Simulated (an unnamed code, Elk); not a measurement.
Files that Elk wrote for YAs, in atomic units. All numbers below come from DFT, PBE, all-electron APW+lo, Dirac cores, scalar-relativistic bands (Elk 11.2.3 with local patches).

```xyz
2
Lattice="0.0000 2.8930 2.8930 2.8930 0.0000 2.8930 2.8930 2.8930 0.0000" Properties=species:S:1:pos:R:3 pbc="T T T"
Y     0.0000    0.0000    0.0000
As    2.8930    2.8930    2.8930
```

The cell is COD entry 9008767, as deposited and not checked against the literature; nothing was relaxed.

Settings: a Γ-centred 10×10×10 k mesh, Fermi–Dirac smearing of 0.0544 eV, R·Kmax = 8 on the mean sphere radius, lmax = 10, no spin polarisation; the unnamed code's LAPW agrees with Elk's plain run of this crystal in finding no gap (where the two part, Elk's levels and gaps are left out).

EVALCORE.OUT

```
Species :    1 (Y), atom :    1
 n =  1, l =  0, k =  1 :   -619.1436536    
 n =  2, l =  0, k =  1 :   -84.43007947    
 n =  2, l =  1, k =  1 :   -77.02814814    
 n =  2, l =  1, k =  2 :   -74.20751973    
 n =  3, l =  0, k =  1 :   -13.08567215    
 n =  3, l =  1, k =  1 :   -10.36326920    
 n =  3, l =  1, k =  2 :   -9.922388528    
 n =  3, l =  2, k =  2 :   -5.133601765    
 n =  3, l =  2, k =  3 :   -5.054770150    
Species :    2 (As), atom :    1
 n =  1, l =  0, k =  1 :   -430.0588081    
 n =  2, l =  0, k =  1 :   -54.12562791    
 n =  2, l =  1, k =  1 :   -48.30383012    
 n =  2, l =  1, k =  2 :   -46.96019665    
 n =  3, l =  0, k =  1 :   -6.503163417    
 n =  3, l =  1, k =  1 :   -4.547624832    
 n =  3, l =  1, k =  2 :   -4.363075483
```

LINENGY.OUT

```
Species : 1 (Y), atom : 1
 APW functions :
  l = 0, energy derivative = 0 :   0.1500000000    
  l = 1, energy derivative = 0 :   0.1500000000    
  l = 2, energy derivative = 0 :   0.1500000000    
  l = 3, energy derivative = 0 :   0.1500000000    
  l = 4, energy derivative = 0 :   0.1500000000    
  l = 5, energy derivative = 0 :   0.1500000000    
  l = 6, energy derivative = 0 :   0.1500000000    
  l = 7, energy derivative = 0 :   0.1500000000    
  l = 8, energy derivative = 0 :   0.1500000000    
  l = 9, energy derivative = 0 :   0.1500000000    
  l = 10, energy derivative = 0 :   0.1500000000    
 local-orbital functions :
  l.o. = 1, l = 0, energy derivative = 0 :   0.1500000000    
  l.o. = 1, l = 0, energy derivative = 1 :   0.1500000000    
  l.o. = 2, l = 1, energy derivative = 0 :   0.1500000000    
  l.o. = 2, l = 1, energy derivative = 1 :   0.1500000000    
  l.o. = 3, l = 2, energy derivative = 0 :   0.1500000000    
  l.o. = 3, l = 2, energy derivative = 1 :   0.1500000000    
  l.o. = 4, l = 0, energy derivative = 0 :   0.1500000000    
  l.o. = 4, l = 0, energy derivative = 0 :   -1.296571550    
  l.o. = 5, l = 1, energy derivative = 0 :   0.1500000000    
  l.o. = 5, l = 1, energy derivative = 0 :  -0.5478090857    
Species : 2 (As), atom : 1
 APW functions :
  l = 0, energy derivative = 0 :   0.1500000000    
  l = 1, energy derivative = 0 :   0.1500000000    
  l = 2, energy derivative = 0 :   0.1500000000    
  l = 3, energy derivative = 0 :   0.1500000000    
  l = 4, energy derivative = 0 :   0.1500000000    
  l = 5, energy derivative = 0 :   0.1500000000    
  l = 6, energy derivative = 0 :   0.1500000000    
  l = 7, energy derivative = 0 :   0.1500000000    
  l = 8, energy derivative = 0 :   0.1500000000    
  l = 9, energy derivative = 0 :   0.1500000000    
  l = 10, energy derivative = 0 :   0.1500000000    
 local-orbital functions :
  l.o. = 1, l = 0, energy derivative = 0 :   0.1500000000    
  l.o. = 1, l = 0, energy derivative = 1 :   0.1500000000    
  l.o. = 2, l = 1, energy derivative = 0 :   0.1500000000    
  l.o. = 2, l = 1, energy derivative = 1 :   0.1500000000    
  l.o. = 3, l = 2, energy derivative = 0 :   0.1500000000    
  l.o. = 3, l = 2, energy derivative = 1 :   0.1500000000    
  l.o. = 4, l = 2, energy derivative = 0 :   0.1500000000    
  l.o. = 4, l = 2, energy derivative = 0 :   -1.006123574    
  l.o. = 5, l = 0, energy derivative = 0 :   0.1500000000    
  l.o. = 5, l = 0, energy derivative = 0 :   0.1049674735    
  l.o. = 6, l = 2, energy derivative = 0 :   0.1500000000    
  l.o. = 6, l = 2, energy derivative = 1 :   0.1500000000    
  l.o. = 6, l = 2, energy derivative = 2 :   0.1500000000
```

Problem. The reference level, the Fermi level, lies at 0.25796 Ha. How far below it, in eV, is the 3p1/2 level of the first atom?

Solution. 289.02 eV.

Wall times with 2 atoms in the input: unnamed code, 32 s, on one thread (processor not recorded). Time covers all that its run computed. The unnamed code was a development build.
